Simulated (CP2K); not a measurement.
Runs of CP2K 2026.2 on SbAs. The structure is trigonal, space group R3m (No. 160). The conventional cell has a = 4.065 Å, b = 4.065 Å, c = 11.150 Å, α = 90.00°, β = 90.00°, γ = 120.00°. Sb (site symmetry 3m) has 3 As at 2.73 Å as nearest neighbours. As (site symmetry 3m) is surrounded by 3 Sb at 2.73 Å. The cell is a database's computed one.

```tsv
level	potentials or basis	smearing	EPS_DEFAULT	NGRIDS	points a segment of the path (NPOINTS)	bands added on the path	CUTOFF of the grids	gap on the mesh (eV)	pressure (GPa)	largest force (eV/Å)
r2SCAN	POTENTIAL_UZH Sb GTH-SCAN-q5, As GTH-SCAN-q5; TZVP-MOLOPT-SCAN-GTH basis	fermi-dirac 0.0259 eV	1.0E-9	4	10	6	675 Ry	none	-1.0	0.12
PBEsol	POTENTIAL_UZH Sb GTH-PBE-q5, As GTH-PBE-q5; TZVP-MOLOPT-PBE-GTH basis	fermi-dirac 0.01 eV	1.0E-10	5	6	2	450 Ry	none	0.6	(a)
LDA	GTH_POTENTIALS Sb GTH-PADE-q5, As GTH-PADE-q5; TZVP-MOLOPT-PBE-GTH basis	fermi-dirac 0.1 eV	1.0E-10	5	10	6	450 Ry	none	-2.8	(b)
TB-mBJ	POTENTIAL_UZH Sb GTH-PBE-q5, As GTH-PBE-q5; TZVP-MOLOPT-PBE-GTH basis	fermi-dirac 0.0259 eV	1.0E-10	5	8	6	675 Ry	none	-	-
```

Alike in all rows: task band structure; no spin polarisation; cell as given; k mesh 8 × 8 × 8.

**Question.** Fill in the values left out.

**Answer.** (a) 0.36; (b) 0.01.

Caveats: spin-orbit coupling is left out, which moves the levels of the heavy elements; the basis of atomic orbitals isn't converged, which shifts pressures, moduli and gaps; the potentials were made for another functional, which shifts forces and pressure (some runs); this is a model potential without an energy functional, so only levels have meaning (some runs).

A k mesh can miss the band edges, and the runs leave out spin-orbit coupling on As, Sb.

A gap of «none» marks a metal or a gap under the smearing width.

Runs at the PBE level aren't shown here.

Wall time of the runs with 2 atoms in the input: LDA band structure, 22 s; PBEsol band structure, 23 s; r2SCAN band structure, 36 s; TB-mBJ band structure, 82 s. They ran on 2 threads of Arm Neoverse N1. Launch command: `OMP_NUM_THREADS=2 cp2k.psmp -i sbas_bands.inp -o sbas_bands.out`. The times give a sense of scale, and aren't a controlled comparison. The hosts were shared with other jobs.
